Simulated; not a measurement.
Independent-particle absorption of ZnS (P6_3mc, a = 3.845 Å, b = 3.845 Å, c = 6.305 Å, α = 90.00°, β = 90.00°, γ = 120.00°), no local fields or excitons, 0.1 eV broadening. The calculation used DFT PBE, scalar-relativistic, plane waves, PAW.

Plane waves to 420 eV, a k mesh through Γ of 12×12×6 on the computed 4-atom cell and Gaussian smearing (0.02 eV); no spin polarisation. The spectrum is summed on a 18×18×9 mesh.

```xyz
4
Lattice="3.8455 0.0000 0.0000 -1.9227 3.3303 0.0000 0.0000 0.0000 6.3053" Properties=species:S:1:pos:R:3 pbc="T T T"
Zn    0.0000    2.2202    0.0329
Zn    1.9227    1.1101    3.1856
S     0.0000    2.2202    2.3946
S     1.9227    1.1101    5.5473
```

(photon energy (eV), ε2,xx): (0.0, 0.00), (0.4, 0.00), (0.8, 0.00), (1.2, 0.00), (1.6, 0.00), (2.0, 0.03), (2.4, 0.77), (2.8, 1.03), (3.2, 1.23), (3.6, 1.52), (4.0, 3.64), (4.4, 4.99), (4.8, 7.39), (5.2, 10.75), (5.6, 9.03), (6.0, 8.98), (6.4, 7.63), (6.8, 12.08), (7.2, 8.23), (7.6, 7.38), (8.0, 5.93), (8.4, 6.68), (8.8, 4.09), (9.2, 3.25), (9.6, 3.19), (10.0, 3.39), (10.4, 2.77), (10.8, 1.98), (11.2, 1.50), (11.6, 1.54), (12.0, 1.37), (12.4, 1.02), (12.8, 1.08), (13.2, 1.04), (13.6, 0.76), (14.0, 0.71)

The strongest peak lies near 6.8 eV. ε∞ (xx, yy, zz) = 6.2, 6.2, 6.3.

Cost: 1 run of about 3.7 core-minutes, on Intel Xeon Platinum 8259CL (Skylake/Cascade Lake) (shared hosts).